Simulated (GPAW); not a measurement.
Set up this calculation in GPAW 26.7.0, as an ASE script.

```yaml
Task: relaxation of cell and atoms
Functional: BLYP
Dispersion: D4
Potentials_or_basis: PAW data sets generated in the run's folder for this functional
Cutoff: 800 eV
Basis: pw
k_mesh: 10 × 10 × 10
Occupations: fermi-dirac, width 0.05 eV
Spin: no spin polarisation
Eigensolver: davidson
Maxiter: 150
Optimizer: FIRE
Fmax: 0.05 eV/Å
Max_steps: 40
Convergence: density=1e-05 forces=0.0001
```

The structure of CaO lies in CaO.xyz:

```xyz
2
Lattice="0.0000000000 2.4035556960 2.4035556960 2.4035556960 0.0000000000 2.4035556960 2.4035556960 2.4035556960 0.0000000000" Properties=species:S:1:pos:R:3 pbc="T T T"
Ca     0.0000000000      0.0000000000      0.0000000000
O      2.4035556960      2.4035556960      2.4035556960
```

The cell is a database's computed one.

These files were run (other wordings do the same):

run.py

```python
from ase.calculators.mixing import SumCalculator
from ase.filters import FrechetCellFilter
from ase.io import read, write
from ase.optimize import FIRE
from dftd4.ase import DFTD4
from gpaw import GPAW, PW, setup_paths

setup_paths.insert(0, '.')

atoms = read('CaO.xyz')

calc = GPAW(mode=PW(800),
            xc='BLYP',
            kpts={'size': (10, 10, 10), 'gamma': True},
            occupations={'name': 'fermi-dirac', 'width': 0.05},
            nbands=16,
            convergence={'density': 1e-05, 'forces': 0.0001},
            eigensolver='davidson',
            maxiter=150,
            txt='gpaw.txt')
atoms.calc = SumCalculator([calc, DFTD4(method='blyp')])
opt = FIRE(FrechetCellFilter(atoms), trajectory='relax.traj', logfile='-')
done = opt.run(fmax=0.05, steps=40)
calc.write('gs.gpw')
write('result.traj', atoms)
print('Converged:', done)
print('Cell:', atoms.cell.cellpar().round(4))
print('Volume:', round(atoms.get_volume(), 4))
print(atoms.get_scaled_positions().round(5))
```

Potentials or basis: PAW data sets generated in the run's folder for this functional, pw.

Run with:

```console
$ gpaw-setup -f BLYP Ca O
$ OMP_NUM_THREADS=1 python run.py
```

It gave:

The relaxed volume is 13.93 Å³/atom and the relaxed cell is a = 3.403 Å, b = 3.403 Å, c = 3.403 Å, α = 60.00°, β = 60.00°, γ = 60.00°. The space group after relaxing (to 0.05 Å) is Fm-3m (No. 225). The energy gained by relaxing is 0.2 meV/atom, the ionic steps are 3 and the pressure after relaxing is 0.5 GPa. The band gap on the k mesh is 3.78 eV, indirect (least direct gap 4.15 eV) and the dispersion energy per atom is -0.300 eV.

Caveat: the real-space grid changes only in steps as the cell moves.

It took 120 s on 1 thread of Arm Neoverse V1, with other jobs on the host, peak memory 0.31 GiB.
